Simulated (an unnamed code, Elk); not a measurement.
# Core levels of GaSb

```
Ga Sb
1.0
     0.00000    3.05900    3.05900
     3.05900    0.00000    3.05900
     3.05900    3.05900    0.00000
Ga Sb
1 1
Cartesian
  0.0000 0.0000 0.0000
  4.5885 4.5885 4.5885
```

Atoms are numbered in the order listed.

The cell is COD entry 9008847, as deposited and not checked against the literature; nothing was relaxed. It differs from other determinations.

Theory: DFT, PBE, all-electron APW+lo, Dirac cores, scalar-relativistic bands in Elk 11.2.3 with local patches.

The runs use a Γ-centred 8×8×8 k mesh, Fermi–Dirac smearing of 0.0272 eV, R·Kmax = 8 on the mean sphere radius, lmax = 10, no spin polarisation; the unnamed code's LAPW agrees with Elk's plain run of this crystal within 0.15 eV in the gap (where the two part, Elk's levels and gaps are left out).

Levels are Kohn–Sham eigenvalues in eV below the valence-band top. Cores are solved by the Dirac equation on point nuclei, without Breit or QED terms; the bands are scalar-relativistic. These are initial-state values: measured binding energies are usually larger (except deep s levels of the heaviest atoms), while splittings and shifts carry over better.

Ga1 (sphere radius 2.21 bohr, 29.27 e inside): 1s 10222.8, 2s 1257.59, 2p1/2 1112.74, 2p3/2 1085.08, 3s 143.85, 3p1/2 97.04, 3p3/2 93.41

**Question.** List the core levels of Sb2.

**Answer.** 1s 30280.4, 2s 4602.3, 2p1/2 4305.2, 2p3/2 4053.4, 3s 898.49, 3p1/2 777.08, 3p3/2 730.61, 3d3/2 516.31, 3d5/2 506.65, 4s 143.93, 4p1/2 102.88, 4p3/2 94.30.

**Question.** What are the spin–orbit splittings of the core shells of Ga1?

**Answer.** 2p 27.7 eV, 3p 3.6 eV.

Shifts from these values (positive: deeper below the valence-band top) under changes of the run:

| change | Ga1 1s (eV) | Ga1 3p3/2 (eV) | Sb2 1s (eV) | Sb2 4p3/2 (eV) |
| --- | --- | --- | --- | --- |
| functional revPBE | ? | +0.04 | ? | +0.04 |
| volume scaled by 0.97 | +0.04 | +0.05 | +0.03 | +0.04 |

**Question.** Fill in "Sb2 1s (eV)" for the row "functional revPBE".

**Answer.** +1.16.

**Question.** Give the missing entry: row "functional revPBE", column "Ga1 1s (eV)".

**Answer.** +0.76.

Wall times with 2 atoms in the input: unnamed code, 41 s, on one thread of Arm Neoverse processors (where recorded). Each time covers all that its run computed. Some hosts were shared with other jobs. The unnamed code was a development build.
